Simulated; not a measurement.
A plane-wave DFT run (scalar-relativistic PAW potentials unless the input names others): input and command.

```yaml
crystal:
  lattice:
    - [3.2693322478, 0.0, 0.0]
    - [-1.6346661239, 2.83132478, 0.0]
    - [0.0, 0.0, 37.9924145608]
  atoms:
    - { symbol: Se, position: [0.3333333333, 0.6666666667, 0.197407827] }
    - { symbol: Mo, position: [0.6666666667, 0.3333333333, 0.2412141468] }
    - { symbol: Se, position: [0.3333333333, 0.6666666667, 0.2850204665] }
    - { symbol: Se, position: [0.6666666667, 0.3333333333, 0.3699317291] }
    - { symbol: Mo, position: [0.3333333333, 0.6666666667, 0.4137380489] }
    - { symbol: Se, position: [0.6666666667, 0.3333333333, 0.4575443687] }
    - { symbol: Se, position: [0.3333333333, 0.6666666667, 0.5424556313] }
    - { symbol: Mo, position: [0.6666666667, 0.3333333333, 0.5862619511] }
    - { symbol: Se, position: [0.3333333333, 0.6666666667, 0.6300682709] }
    - { symbol: Se, position: [0.6666666667, 0.3333333333, 0.7149795335] }
    - { symbol: Mo, position: [0.3333333333, 0.6666666667, 0.7587858532] }
    - { symbol: Se, position: [0.6666666667, 0.3333333333, 0.802592173] }
basis:
  ecutwfc: 420
kpoints:
  mp_grid: { grid: [9, 9, 1] }
hamiltonian:
  xc: pbesol
  pseudopotentials: { kind: nc }
scf:
  occupations: { method: gaussian, width: 0.05 }
  max_iter: 100
output:
  forces: true
  eigenvalues: true
  stress: true
efield:
  axis: 3
  dipole_correction: true
  ramp_width: 0.04
magnetization:
  spin_polarized: true
  spin_orbit: true
```

```bash
dft run input.yaml --threads 2 --pin off --max-ram 5120MiB --backend cpu --events-out ev --progress --plain --runs-dir out
```

**Question.** Will this input run?

**Answer.** The program refuses it, because of spin-orbit coupling on scalar files and without noncollinear: true (magnetization: not typed → {"spin_polarized": true, "spin_orbit": true}; hamiltonian.pseudopotentials: not typed → {"kind": "nc"}). Without those keys it is accepted.

Abridged log:
```
Error: 2 input errors — fix all and re-run
  1. inconsistent input (magnetization.spin_orbit, magnetization.noncollinear): true requires noncollinear: true — spin–orbit coupling acts on 2-spinor wavefunctions; set both flags
  2. inconsistent input (magnetization.spin_orbit, hamiltonian.pseudopotentials.kind): true requires a fully-relativistic hamiltonian.pseudopotentials.kind (nc_fr or paw_fr), or kind: all_electron without datasets and paw, which then solves Dirac's equation on LAPW. paw_fr resolves this project's PAW files (source: dft) by j as it reads them
```